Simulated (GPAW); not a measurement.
# BIr in GPAW: the effect of dispersion correction

Crystal: BIr.

```
Ir B
1.0
     3.04211    0.00000    0.00000
    -1.52105    2.63454    0.00000
     0.00000    0.00000    2.70297
Ir B
1 1
Direct
  0.66667 0.33333 0.00000
  0.00000 0.00000 0.50000
```

The cell comes from a database or a generator and needn't be the stable form of this composition.

| Property | Result |
| --- | --- |
| Program | GPAW 26.7.0 |
| Functional | revPBE |
| Potentials or basis | the program's PAW data sets (release 1.2.1) made for this functional |
| Cutoff | 680 eV |
| Basis | pw |
| k mesh | 7 × 7 × 7 |
| Occupations | fermi-dirac, width 0.05 eV |
| Spin | no spin polarisation |
| Task of each run | phonons |

The series moves dispersion correction from these settings.

```csv
dispersion correction,highest frequency (cm^-1),pressure (GPa),volume per atom (A^3/atom),lowest optical (cm^-1),energy per atom (eV/atom)
none,544.5,-0.01473,11.02,374.8,-7.821
D3,587.9,-0.04341,10.56,427.2,-8.565
D3(BJ),?,?,?,?,?
D4,589.1,0.003031,10.52,439.7,-8.815
D3(BJ)-ATM,581.9,0.003656,10.6,429.3,-8.651
D3(op),580.7,0.003623,10.6,427.9,-8.578
```

Problem. What does the run at D3(BJ) give?

Solution. Highest frequency (cm^-1) 586.8; pressure (GPa) 0.003576; volume per atom (A^3/atom) 10.54; lowest optical (cm^-1) 436.5; energy per atom (eV/atom) -8.705.

Time and hardware: the GPAW run behind this (2 atoms in its input) took 15 min of wall time on one thread of Arm Neoverse V2. The host was shared with other jobs, which can slow a run.
